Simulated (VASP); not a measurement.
Here is a VASP 6.6.1 calculation.

INCAR

```
PREC = Accurate
ENCUT = 520
EDIFF = 1E-7
ISMEAR = -1
SIGMA = 0.1
LREAL = False
LASPH = True
NELM = 100
ALGO = Normal
ISIF = 2
LWAVE = False
LCHARG = False
GGA = PE
NBANDS = 64
```

Contents of KPOINTS:

```
Automatic mesh
0
Gamma
  3 3 3
```

Contents of POSCAR:

```
Co3O4
1.0
    0.0000000000      4.0418500000      4.0418500000
    4.0418500000      0.0000000000      4.0418500000
    4.0418500000      4.0418500000      0.0000000000
Co O
6 8
Direct
    0.7500000000      0.7500000000      0.7500000000
    0.5000000000      0.5000000000      0.5000000000
    0.1250000000      0.1250000000      0.1250000000
    0.6250000000      0.1250000000      0.1250000000
    0.1250000000      0.1250000000      0.6250000000
    0.1250000000      0.6250000000      0.1250000000
    0.8882000000      0.8882000000      0.8882000000
    0.9146000000      0.3618000000      0.3618000000
    0.8882000000      0.8882000000      0.3354000000
    0.3618000000      0.9146000000      0.3618000000
    0.3354000000      0.8882000000      0.8882000000
    0.3618000000      0.3618000000      0.3618000000
    0.8882000000      0.3354000000      0.8882000000
    0.3618000000      0.3618000000      0.9146000000
```

Potentials or basis: VASP PAW PBE potentials, release 64 (Co, O).

Run with:

```bash
$ cat potpaw_PBE.64/Co/POTCAR potpaw_PBE.64/O/POTCAR > POTCAR
$ mpirun -np 1 vasp_std > vasp.out
```

(1) Predict the pressure.

(2) Predict the largest force.

(3) Predict the band gap on the k mesh.

## Answers

(1) -1.7 GPa.

(2) 0.790 eV/Å.

(3) 0.09 eV, direct.

Caveat: the k mesh is coarse (spacing up to 0.45 Å⁻¹), so the values aren't converged; an odd mesh through Γ misses points on the zone boundary, where band edges often lie.

The PBE single point behind this (14 atoms in its input) took 80 s on one MPI rank of Intel Xeon Platinum 8488C (Sapphire Rapids). The host was shared with other jobs, which can slow a run.
